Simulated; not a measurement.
# ZrSe3: the cost of one run

Program: an electronic-structure code. Level of theory: DFT LDA, scalar-relativistic, plane waves, PAW. These are calculated values, not measurements.

### 1 The system as given

Symmetry: P2_1/m, No. 11, monoclinic system. Conventional cell: a = 5.410 Å, b = 3.770 Å, c = 9.450 Å, α = 90.00°, β = 97.50°, γ = 90.00°. Zr (site symmetry m) is surrounded by 8 Se at 2.72 to 2.89 Å. Around Se (site symmetry m) lie 1 Se at 2.35 Å and 2 Zr at 2.74 Å. Se (site symmetry m) has 1 Se at 2.35 Å and 2 Zr at 2.73 Å in its first shell of neighbours. Se (site symmetry m) has 4 Zr at 2.72 to 2.89 Å in its first shell of neighbours.

Coordinates:

```cif
data_structure
_symmetry_space_group_name_H-M 'P2_1/m'
_symmetry_Int_Tables_number 11
_cell_length_a 5.4100
_cell_length_b 3.7700
_cell_length_c 9.4500
_cell_angle_alpha 90.000
_cell_angle_beta 97.500
_cell_angle_gamma 90.000
_cell_volume 191.09
loop_
_atom_site_label
_atom_site_type_symbol
_atom_site_symmetry_multiplicity
_atom_site_Wyckoff_symbol
_atom_site_fract_x
_atom_site_fract_y
_atom_site_fract_z
_atom_site_occupancy
Zr1 Zr 2 e 0.71500 0.25000 0.34300 1
Se1 Se 2 e 0.88800 0.75000 0.16900 1
Se2 Se 2 e 0.45500 0.75000 0.17500 1
Se3 Se 2 e 0.76400 0.75000 0.55300 1
```

The structure rests on an entry of the Crystallography Open Database; cell or positions may have been set otherwise for this series.

### 2 Relaxing the atoms: ZrSe3, no spin

input.yaml

```yaml
crystal:
  lattice:
    - [5.41, 0.0, 0.0]
    - [0.0, 3.77, 0.0]
    - [-1.2334725165, 0.0, 9.36915394]
  atoms:
    - { symbol: Zr, position: [0.715, 0.25, 0.343] }
    - { symbol: Zr, position: [0.285, 0.75, 0.657] }
    - { symbol: Se, position: [0.888, 0.75, 0.169] }
    - { symbol: Se, position: [0.112, 0.25, 0.831] }
    - { symbol: Se, position: [0.455, 0.75, 0.175] }
    - { symbol: Se, position: [0.545, 0.25, 0.825] }
    - { symbol: Se, position: [0.764, 0.75, 0.553] }
    - { symbol: Se, position: [0.236, 0.25, 0.447] }
scf:
  occupations: { method: fixed }
output:
  forces: true
  stress: true
  eigenvalues: true
  write_density: true
  write_potential: true
  elf: true
  volumetric_format: npy
kpoints:
  mp_grid: { grid: [5, 7, 3] }
hamiltonian:
  xc: lda
relax:
  f_tol: 0.003
  max_steps: 60
```

The run is started by

```
$ dft run input.yaml --threads 8 --pin off --max-ram 32768MiB --backend cpu --events-out ev --progress --plain --runs-dir out
```

What time and memory should one allow on 8 threads of Intel Xeon Platinum 8259CL at 2.50GHz (Skylake/Cascade Lake), shared host?

About 32 s, with a peak of 1.1 GiB.
